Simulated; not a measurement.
# MoS2: the effect of functional

MoS2:

```xyz
6
Lattice="3.1690 0.0000 0.0000 -1.5845 2.7444 0.0000 0.0000 0.0000 12.3240" Properties=species:S:1:pos:R:3 pbc="T T T"
Mo    1.5845    0.9148    9.2430
Mo    0.0000    1.8296    3.0810
S     1.5845    0.9148    4.6461
S     0.0000    1.8296   10.8081
S     1.5845    0.9148    1.5159
S     0.0000    1.8296    7.6779
```

Alike in all runs:

```yaml
Program: an electronic-structure code
Task: band structure
Potentials_or_basis: all-electron LAPW, scalar-relativistic
Cutoff: 241 eV (chosen from the basis error)
Basis_error_allowed: 0.002 eV/atom
k_mesh: 10 × 10 × 3
Occupations: fermi-dirac, width 0.05 eV
Spin: no spin polarisation
```

Q: One run gave: gap on the mesh 0.85 eV; pressure -5.6 GPa; largest force 0.48 eV/Å. Which functional did it use?
A. r2SCAN
B. LDA
C. PBEsol

A: B.

```csv
functional,gap on the mesh (eV),pressure (GPa),largest force (eV/Å)
PBEsol,0.88,-2.9,0.31
LDA,0.85,-5.6,0.48
r2SCAN,1.03,0.8,0.24
```

Caveats: this functional lacks dispersion, which binds the layers, so the pressure and a relaxed spacing across them are unreliable (some runs).

A k mesh can miss the band edges.

Runs at the PBE level aren't shown here.

Wall time of the runs with 6 atoms in the input: PBEsol band structure, 22 s; LDA band structure, 22 s; r2SCAN band structure, 24 s. They ran on 4 threads of Intel Xeon Platinum 8259CL (Skylake/Cascade Lake). The times give a sense of scale, and aren't a controlled comparison. The hosts were shared, so the times are rough. The program was a development build.
